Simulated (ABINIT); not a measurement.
# Hf (Im-3m) in ABINIT: equation of state

How stiff is Hf in PBEsol, and what volume does it want? The cell is scaled to several volumes.

Program: ABINIT 10.8.3 (patched build). These are calculated values, not measurements. Logs are shortened: lines on timing, memory, paths and dates and some standing lists are left out, and cuts for length are marked. The log counts tension as positive stress, the text compression.

## (1) The structure

It takes space group Im-3m (No. 229, cubic). The conventional cell has a = 3.610 Å, b = 3.610 Å, c = 3.610 Å, α = 90.00°, β = 90.00°, γ = 90.00°. Hf (site symmetry m-3m) is surrounded by 8 Hf at 3.13 Å.

This isn't the form of Hf at room conditions, which is hcp.

## (2) Equation of state, PBEsol

Contents of run.abi:

```
ndtset 7
getwfk -1
scalecart1 3*0.9795861087
scalecart2 3*0.9864848297
scalecart3 3*0.9932883884
scalecart4 3*1.0000000000
scalecart5 3*1.0066227096
scalecart6 3*1.0131594038
scalecart7 3*1.0196128224

pp_dirpath "./"
pseudos "Hf.upf"

acell 3.1263517077 3.1263517077 3.1263517077 Angstrom
rprim
    -0.5773502692     0.5773502692     0.5773502692
     0.5773502692    -0.5773502692     0.5773502692
     0.5773502692     0.5773502692    -0.5773502692
ntypat 1
znucl 72
natom 1
typat 1
xred
     0.0000000000     0.0000000000     0.0000000000

ecut 29.0

kptopt 1
ngkpt 10 10 10
nshiftk 1
shiftk 0.0 0.0 0.0

ixc -116133

nband 10
occopt 3
tsmear 0.00183747

nstep 100
tolvrs 1.0e-10

iomode 3
prtwf 1
prtden 0
prteig 0
prtebands 0
enunit 1
```

Potentials or basis: PseudoDojo NC SR PBEsol v0.4.1 standard.

The run is started by

```
abinit run.abi > log 2>&1
```

run.abo:

```text
.Version 10.8.3 of ABINIT
 DATASET    1 : space group Im -3 m (#229); Bravais cI (body-center cubic)
================================================================================
 Values of the parameters that define the memory need for DATASET  1.
     intxc =       0    ionmov =       0      iscf =       7    lmnmax =       8
     lnmax =       8     mgfft =      30  mpssoang =       4    mqgrid =    3001
     natom =       1  nloc_mem =       1    nspden =       1   nspinor =       1
    nsppol =       1      nsym =      48    n1xccc =    2501    ntypat =       1
    occopt =       3   xclevel =       2
       mpw =        1133          nfft =       27000          nkpt =          47
================================================================================
================================================================================
[... 61 lines left out ...]
 DATASET    7 : space group Im -3 m (#229); Bravais cI (body-center cubic)
================================================================================
 Values of the parameters that define the memory need for DATASET  7.
     intxc =       0    ionmov =       0      iscf =       7    lmnmax =       8
     lnmax =       8     mgfft =      30  mpssoang =       4    mqgrid =    3001
     natom =       1  nloc_mem =       1    nspden =       1   nspinor =       1
    nsppol =       1      nsym =      48    n1xccc =    2501    ntypat =       1
    occopt =       3   xclevel =       2
       mpw =        1271          nfft =       27000          nkpt =          47
================================================================================
================================================================================

--------------------------------------------------------------------------------
------------- Echo of variables that govern the present computation ------------
--------------------------------------------------------------------------------
 -outvars: echo values of preprocessed input variables --------
            acell      5.9079485008E+00  5.9079485008E+00  5.9079485008E+00 Bohr
              amu      1.78490000E+02
             ecut      2.90000000E+01 Hartree
           enunit           1
           getwfk          -1
              ixc     -116133
           jdtset        1    2    3    4    5    6    7
         kptrlatt       10    0    0      0   10    0      0    0   10
          kptrlen1     5.78734428E+01
          kptrlen2     5.82810157E+01
          kptrlen3     5.86829665E+01
          kptrlen4     5.90794850E+01
          kptrlen5     5.94707513E+01
          kptrlen6     5.98569358E+01
          kptrlen7     6.02382005E+01
            natom           1
            nband          10
           ndtset           7
            ngfft          30      30      30
             nkpt          47
            nstep         100
             nsym          48
           ntypat           1
           occopt           3
           prtden           0
        prtebands           0
           prteig           0
            rprim1    -5.6556430356E-01  5.6556430356E-01  5.6556430356E-01
                       5.6556430356E-01 -5.6556430356E-01  5.6556430356E-01
                       5.6556430356E-01  5.6556430356E-01 -5.6556430356E-01
            rprim2    -5.6954728199E-01  5.6954728199E-01  5.6954728199E-01
                       5.6954728199E-01 -5.6954728199E-01  5.6954728199E-01
                       5.6954728199E-01  5.6954728199E-01 -5.6954728199E-01
            rprim3    -5.7347531844E-01  5.7347531844E-01  5.7347531844E-01
                       5.7347531844E-01 -5.7347531844E-01  5.7347531844E-01
                       5.7347531844E-01  5.7347531844E-01 -5.7347531844E-01
            rprim4    -5.7735026920E-01  5.7735026920E-01  5.7735026920E-01
                       5.7735026920E-01 -5.7735026920E-01  5.7735026920E-01
                       5.7735026920E-01  5.7735026920E-01 -5.7735026920E-01
            rprim5    -5.8117389237E-01  5.8117389237E-01  5.8117389237E-01
                       5.8117389237E-01 -5.8117389237E-01  5.8117389237E-01
                       5.8117389237E-01  5.8117389237E-01 -5.8117389237E-01
            rprim6    -5.8494785453E-01  5.8494785453E-01  5.8494785453E-01
                       5.8494785453E-01 -5.8494785453E-01  5.8494785453E-01
                       5.8494785453E-01  5.8494785453E-01 -5.8494785453E-01
            rprim7    -5.8867373749E-01  5.8867373749E-01  5.8867373749E-01
                       5.8867373749E-01 -5.8867373749E-01  5.8867373749E-01
                       5.8867373749E-01  5.8867373749E-01 -5.8867373749E-01
          spgroup         229
           tolvrs      1.00000000E-10
           tsmear      1.83747000E-03 Hartree
            typat      1
            znucl       72.00000

================================================================================

 chkinp: Checking input parameters for consistency, jdtset=   1.

 chkinp: Checking input parameters for consistency, jdtset=   2.

 chkinp: Checking input parameters for consistency, jdtset=   3.

 chkinp: Checking input parameters for consistency, jdtset=   4.
[... 18 lines left out ...]
 Real(R)+Recip(G) space primitive vectors, cartesian coordinates (Bohr,Bohr^-1):
 R(1)= -3.3413248  3.3413248  3.3413248  G(1)=  0.0000000  0.1496412  0.1496412
 R(2)=  3.3413248 -3.3413248  3.3413248  G(2)=  0.1496412  0.0000000  0.1496412
 R(3)=  3.3413248  3.3413248 -3.3413248  G(3)=  0.1496412  0.1496412  0.0000000
 Unit cell volume ucvol=  1.4921623E+02 bohr^3
 Angles (23,13,12)=  1.09471221E+02  1.09471221E+02  1.09471221E+02 degrees

 getcut: wavevector=  0.0000  0.0000  0.0000  ngfft=  30  30  30
         ecut(hartree)=     29.000   => boxcut(ratio)=   2.13835

--- Pseudopotential description ------------------------------------------------
- pspini: atom type   1  psp file is ./Hf.upf
12 -116133 3 -1 1656                          pspcod,pspxc,lmax,lloc,mmax
     nproj     2     2     2     2

   2.63889691E+02                                ecore*ucvol(ha*bohr**3)
--------------------------------------------------------------------------------

================================================================================

--- !BeginCycle
iteration_state: {dtset: 1, }
solver: {iscf: 7, nstep: 100, nline: 4, wfoptalg: 0, }
tolerances: {tolvrs: 1.00E-10, }
...

     iter   Etot(hartree)      deltaE(h)  residm     vres2
 ETOT  1  -56.360716048644    -5.636E+01 4.732E-01 1.160E+01
 ETOT  2  -56.375124923654    -1.441E-02 5.473E-03 4.114E-01
 ETOT  3  -56.375215873675    -9.095E-05 7.270E-04 2.869E-04
 ETOT  4  -56.375215937178    -6.350E-08 1.052E-03 6.134E-06
 ETOT  5  -56.375215938232    -1.054E-09 8.155E-04 2.920E-08
 ETOT  6  -56.375215938236    -3.190E-12 9.481E-04 2.663E-10
 ETOT  7  -56.375215938235     7.390E-13 5.973E-04 6.974E-13
[... 894 lines left out ...]
 Cartesian components of stress tensor (hartree/bohr^3)
  sigma(1 1)=  4.31591851E-04  sigma(3 2)=  0.00000000E+00
  sigma(2 2)=  4.31591851E-04  sigma(3 1)=  0.00000000E+00
  sigma(3 3)=  4.31591851E-04  sigma(2 1)=  0.00000000E+00

-Cartesian components of stress tensor (GPa)         [Pressure= -1.2698E+01 GPa]
- sigma(1 1)=  1.26978706E+01  sigma(3 2)=  0.00000000E+00
- sigma(2 2)=  1.26978706E+01  sigma(3 1)=  0.00000000E+00
- sigma(3 3)=  1.26978706E+01  sigma(2 1)=  0.00000000E+00

== END DATASET(S) ==============================================================
================================================================================

 -outvars: echo values of variables after computation  --------
            acell      5.9079485008E+00  5.9079485008E+00  5.9079485008E+00 Bohr
           etotal1    -5.6375215938E+01
           etotal2    -5.6374750602E+01
           etotal3    -5.6374082714E+01
           etotal4    -5.6373230748E+01
           etotal5    -5.6372212106E+01
           etotal6    -5.6371043098E+01
           etotal7    -5.6369737938E+01
            fcart1    -0.0000000000E+00 -0.0000000000E+00 -0.0000000000E+00
            fcart2    -0.0000000000E+00 -0.0000000000E+00 -0.0000000000E+00
            fcart3    -0.0000000000E+00 -0.0000000000E+00 -0.0000000000E+00
            fcart4    -0.0000000000E+00 -0.0000000000E+00 -0.0000000000E+00
            fcart5    -0.0000000000E+00 -0.0000000000E+00 -0.0000000000E+00
            fcart6    -0.0000000000E+00 -0.0000000000E+00 -0.0000000000E+00
            fcart7    -0.0000000000E+00 -0.0000000000E+00 -0.0000000000E+00
            rprim1    -5.6556430356E-01  5.6556430356E-01  5.6556430356E-01
                       5.6556430356E-01 -5.6556430356E-01  5.6556430356E-01
                       5.6556430356E-01  5.6556430356E-01 -5.6556430356E-01
            rprim2    -5.6954728199E-01  5.6954728199E-01  5.6954728199E-01
                       5.6954728199E-01 -5.6954728199E-01  5.6954728199E-01
                       5.6954728199E-01  5.6954728199E-01 -5.6954728199E-01
            rprim3    -5.7347531844E-01  5.7347531844E-01  5.7347531844E-01
                       5.7347531844E-01 -5.7347531844E-01  5.7347531844E-01
[... 9 lines left out ...]
                       5.8494785453E-01  5.8494785453E-01 -5.8494785453E-01
            rprim7    -5.8867373749E-01  5.8867373749E-01  5.8867373749E-01
                       5.8867373749E-01 -5.8867373749E-01  5.8867373749E-01
                       5.8867373749E-01  5.8867373749E-01 -5.8867373749E-01
           strten1     1.1321319080E-04  1.1321319080E-04  1.1321319080E-04
                       0.0000000000E+00  0.0000000000E+00  0.0000000000E+00
           strten2     1.7992252583E-04  1.7992252583E-04  1.7992252583E-04
                       0.0000000000E+00  0.0000000000E+00  0.0000000000E+00
           strten3     2.4077238339E-04  2.4077238339E-04  2.4077238339E-04
                       0.0000000000E+00  0.0000000000E+00  0.0000000000E+00
           strten4     2.9594539745E-04  2.9594539745E-04  2.9594539745E-04
                       0.0000000000E+00  0.0000000000E+00  0.0000000000E+00
           strten5     3.4577678871E-04  3.4577678871E-04  3.4577678871E-04
                       0.0000000000E+00  0.0000000000E+00  0.0000000000E+00
           strten6     3.9076946169E-04  3.9076946169E-04  3.9076946169E-04
                       0.0000000000E+00  0.0000000000E+00  0.0000000000E+00
           strten7     4.3159185071E-04  4.3159185071E-04  4.3159185071E-04
                       0.0000000000E+00  0.0000000000E+00  0.0000000000E+00
 Calculation completed.
```

Wall time 64 s (1 thread of Arm Neoverse V2, shared host); peak memory 0.1 GiB.

Results:

```
Equilibrium volume : 21.42 Å³/atom (rough: see the caveat)
Bulk modulus       : 110 GPa (rough)
```

Energy against volume, from the lowest point:
| volume (Å³/atom) | energy (meV/atom) |
| --- | --- |
| 22.112 | 0.00 |
| 22.582 | 12.66 |
| 23.052 | 30.84 |
| 23.523 | 54.02 |
| 23.993 | 81.74 |
| 24.464 | 113.55 |
| 24.934 | 149.06 |

Caveat: pressures at fixed basis lie under the slope of the energies; the minimum lies near or beyond the end of the volumes run. Spin-orbit coupling is left out, which matters for the levels of Hf.
